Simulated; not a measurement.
ThSb (rocksalt structure)

**What was measured.** A cell as deposited of cubic ThSb (space group Fm-3m), temperature not stated, from the Crystallography Open Database (1963), has a = 6.318 Å and 31.52 Å³/atom.

Method: PBE, scalar-relativistic; no spin polarisation; PAW, 420 eV, 10×10×10 k-mesh, Gaussian smearing of 0.05 eV; PAW files: the program's generated set soft_2.

```
CELL_PARAMETERS angstrom
0.00000 3.18476 3.18476
3.18476 0.00000 3.18476
3.18476 3.18476 0.00000
ATOMIC_POSITIONS crystal
Th 0.50000 0.50000 0.50000
Sb 0.00000 0.00000 0.00000
```

The start was a prototype's sites filled with these elements; the Crystallography Open Database holds the compound in this structure.

The geometry was relaxed with PBE and stays fixed; the gap of the first row includes a band path, the others are on their meshes. A negative pressure means that the level wants a smaller cell.

```csv
level,k-mesh,gap (eV),P (GPa),f electrons (Löwdin),rough cost (core-min)
PBE,10×10×10,metal,0.0,0.55,–
PBEsol,10×10×10,metal,-2.9,0.54,0.06
PBE with spin–orbit coupling,10×10×10,metal,-0.1,0.52,0.4
HSE06,6×6×6,metal,-1.2,0.41,1.2
```

Question: What do the gap and the pressure become under r²SCAN (10×10×10, 500 eV)?

Answer: Gap zero (metallic), pressure 0.2 GPa; cost about 10 core-seconds.

Question: What do the gap and the pressure become under LDA (10×10×10)?

Answer: Gap zero (metallic), pressure -4.3 GPa; cost roughly 4 core-seconds.

**Reading the ladder.**

To first order a pressure P at this geometry moves the equilibrium volume by ΔV/V ≈ P/B0, with B0 = 79 GPa from PBE's equation of state: PBEsol −2.88/79.4 = −3.6 %, about 31.1 Å³/atom; LDA −4.32/79.4 = −5.4 %, about 30.5 Å³/atom; HSE06 −1.17/79.4 = −1.5 %, about 31.8 Å³/atom (from 32.30). These are estimates, not relaxations.

The database's cell has 31.52 Å³/atom; among these estimates HSE06 comes closest, with PBEsol about as close.

The pressures rise from LDA over PBEsol to PBE. The gradient terms favour an uneven density and so weaken the binding; PBEsol's are smaller than PBE's, and LDA has none.

**Against experiment.** PBE gives 6.370 Å and 32.30 Å³/atom, +2.5 % in volume (+0.8 % in length) from the database's cell. PBE usually overestimates volumes by a few per cent. Spin–orbit coupling, left out, also moves the volume of such heavy elements' compounds.

The cell is a metal with an odd number of electrons, and spin polarisation wasn't tried.

The hybrid's mesh is coarser. The hybrid's pressure is less tightly converged. Pressures are a third of the stress tensor's trace; costs are rough, on shared cores.
